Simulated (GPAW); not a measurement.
Zn:

```
CELL_PARAMETERS angstrom
-1.56904 1.56904 1.56904
1.56904 -1.56904 1.56904
1.56904 1.56904 -1.56904
ATOMIC_POSITIONS crystal
Zn 0.00000 0.00000 0.00000
```

This isn't the form of Zn at room conditions, which is hcp.

| Item | Value |
| --- | --- |
| Program | GPAW 26.7.0 |
| Task | relaxation of cell and atoms |
| Functional | PBEsol |
| Dispersion | D3 |
| Potentials or basis | PAW data sets generated in the run's folder for this functional |
| Cutoff | 600 eV |
| Basis | pw |
| k mesh | 12 × 12 × 12 |
| Occupations | fermi-dirac, width 0.05 eV |
| Spin | no spin polarisation |

At the start: pressure -7.7 GPa; volume 15.45 Å³/atom.

Question: How do energy, volume and symmetry change on relaxing?

Answer: Over 5 steps the energy falls by 49.9 meV/atom and the volume is 13.67 Å³/atom (-11.5 %); space group Im-3m (No. 229, to 0.05 Å).

The path:
```
step  energy change (eV)  largest force (eV/Å)  pressure (GPa)  volume (Å³)
   1              0.0000                0.0000           -7.71        15.45
   2             -0.0210                0.0000           -6.29        14.97
   3             -0.0461                0.0000            2.95        13.27
   4             -0.0498                0.0000           -0.51        13.75
   5             -0.0499                0.0000           -0.02        13.67
```

Final structure:
```yaml
crystal:
  lattice:
    - [-1.50640, 1.50640, 1.50640]
    - [1.50640, -1.50640, 1.50640]
    - [1.50640, 1.50640, -1.50640]
  atoms:
    - { symbol: Zn, position: [0.00000, 0.00000, 0.00000] }
```

Caveat: the real-space grid changes only in steps as the cell moves; pairwise dispersion overbinds metals, which lowers pressure and volume.

Run time: the PBEsol+D3 cell relaxation behind this needed 34 s on one thread of Arm Neoverse V2. The host was shared, so the time is rough.
